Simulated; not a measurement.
MnN:

```
Mn N
1.0
     0.00000    2.11547    2.11547
     2.11547    0.00000    2.11547
     2.11547    2.11547    0.00000
Mn N
1 1
Direct
  0.00000 0.00000 0.00000
  0.75000 0.75000 0.75000
```

Measurements of this composition are mostly on another form, of space group No. 139.

Program: an electronic-structure code. Alike in all runs: task single point; level PBE+U; potentials or basis built-in PAW; spin collinear, ferromagnetic start; cell as given; k mesh 8 × 8 × 8; cutoff (eV) 420; smearing fermi-dirac 0.05 eV.

Task: Order these runs on this cell by their pressure, lowest first.
A. U Mn d U = 3 eV
B. U Mn d U = 4 eV
C. U Mn d U = 2 eV
D. U Mn d U = 8 eV
E. U Mn d U = 6 eV

Result: C (36.0 GPa), A (47.1 GPa), B (59.5 GPa), E (87.1 GPa), D (94.9 GPa).

Caveats: the magnetic or orbital state may not be the lowest; the pressure on the cell as given is tens of GPa; a cell with one magnetic atom can't hold antiferromagnetic order, which such compounds often take.

Run times: 5 timed runs behind this (PBE+U single point; inputs of 2 atoms) needed 1.9 to 3.8 s of wall time each (median 2.5 s), on 2 threads of Arm Neoverse V2. The hosts were shared with other jobs. The program was a development build.
